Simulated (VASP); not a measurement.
# Cu₃N: GW0, energies updated in G on LDA, bands on a path

Cu₃N, Pm-3m (no. 221), 4 atoms in the cell. LDA, GW bands on a path; PAW potentials Cu_GW, N_GW (LDA set).

GW scheme: evGW0; Iterations: 3; Orbital cutoff (eV): 500; Response cutoff (eV): 130; Empty bands, in units of the plane waves under the response cutoff: 1; Frequency points: 96.

## Input

INCAR.step1:
```
  PREC = Accurate
  ENCUT = 500
  ISMEAR = 0
  SIGMA = 0.05
  LASPH = T
  LREAL = F
  GGA = CA
  ALGO = Normal
  EDIFF = 1E-8
  NELM = 150
  LWAVE = T
  LCHARG = F
  KPAR = 4
```

INCAR.step2, as INCAR.step1 but for:
```
- ALGO = Normal
- NELM = 150
+ ALGO = Exact
+ NELM = 1
+ ISTART = 1
+ NBANDS = 204
+ LOPTICS = T
```

INCAR.step3:
```
  PREC = Accurate
  ENCUT = 500
  ISMEAR = 0
  SIGMA = 0.05
  LASPH = T
  LREAL = F
  GGA = CA
  ALGO = EVGW0
  NBANDS = 204
  NBANDSGW = 27
  ENCUTGW = 130
  NOMEGA = 96
  PRECFOCK = Fast
  ISTART = 1
  LWAVE = F
  LCHARG = F
  NELMGW = 3
  OMEGAMAX = 20
  KPAR = 4
```

KPOINTS:
```
k-points
0
Gamma
  4 4 4
```

KPOINTS_OPT:
```
path GXMGRX,MR
12
line-mode
reciprocal
 0.0000000000  0.0000000000  0.0000000000  G
 0.0000000000  0.5000000000  0.0000000000  X

 0.0000000000  0.5000000000  0.0000000000  X
 0.5000000000  0.5000000000  0.0000000000  M

 0.5000000000  0.5000000000  0.0000000000  M
 0.0000000000  0.0000000000  0.0000000000  G

 0.0000000000  0.0000000000  0.0000000000  G
 0.5000000000  0.5000000000  0.5000000000  R

 0.5000000000  0.5000000000  0.5000000000  R
 0.0000000000  0.5000000000  0.0000000000  X

 0.5000000000  0.5000000000  0.0000000000  M
 0.5000000000  0.5000000000  0.5000000000  R
```

POSCAR:
```
Cu3N
1.0
    3.8070000000      0.0000000000      0.0000000000
    0.0000000000      3.8070000000      0.0000000000
    0.0000000000      0.0000000000      3.8070000000
Cu N
3 1
Direct
    0.0000000000      0.0000000000      0.5000000000
    0.0000000000      0.5000000000      0.0000000000
    0.5000000000      0.0000000000      0.0000000000
    0.0000000000      0.0000000000      0.0000000000
```

Commands (each step's output is kept before the next begins):
```
cat potpaw_LDA.64/Cu_GW/POTCAR potpaw_LDA.64/N_GW/POTCAR > POTCAR
cp INCAR.step1 INCAR
mpirun -np 4 vasp_std > vasp.out
rm KPOINTS_OPT
cp INCAR.step2 INCAR
mpirun -np 4 vasp_std > vasp.out
cp INCAR.step3 INCAR
mpirun -np 4 vasp_std > vasp.out
```

## Result

- Quasiparticle gap on the path (eV): 0.37
- Starting gap on the path (eV): 0.17
- Direct quasiparticle gap on the path (eV): 0.98
- Direct starting gap on the path (eV): 0.69
- Correction of the gap between the band edges on the mesh (eV): 0.21
- Shift of the valence top (eV): -0.16
- Shift of the conduction bottom (eV): 0.05

Band edges at the points of the path that lie on the mesh, from the valence top (eV):

| point | highest filled, start | highest filled, quasiparticle | lowest empty, start | lowest empty, quasiparticle |
|---|---|---|---|---|
| G | -1.80 | -2.04 | 1.06 | 1.89 |
| X | -1.41 | -1.51 | 1.60 | 2.48 |
| M | -0.67 | -0.71 | 0.17 | 0.37 |
| R | 0.00 | 0.00 | 0.76 | 1.11 |

The bands on the path are those of LDA moved by quasiparticle shifts. At path points that lie on the mesh the shifts are the computed ones, and between them they are interpolated.

Limits: the starting gap is close to zero, so the screening is too strong; band edges that lie off the 4 × 4 × 4 mesh are missed; the dielectric constant, 43, is that of this mesh and far above the crystal's own.

VASP 6.6.1 took 213 s on 4 cores (Intel Xeon 6975P-C (Granite Rapids)), a shared host.
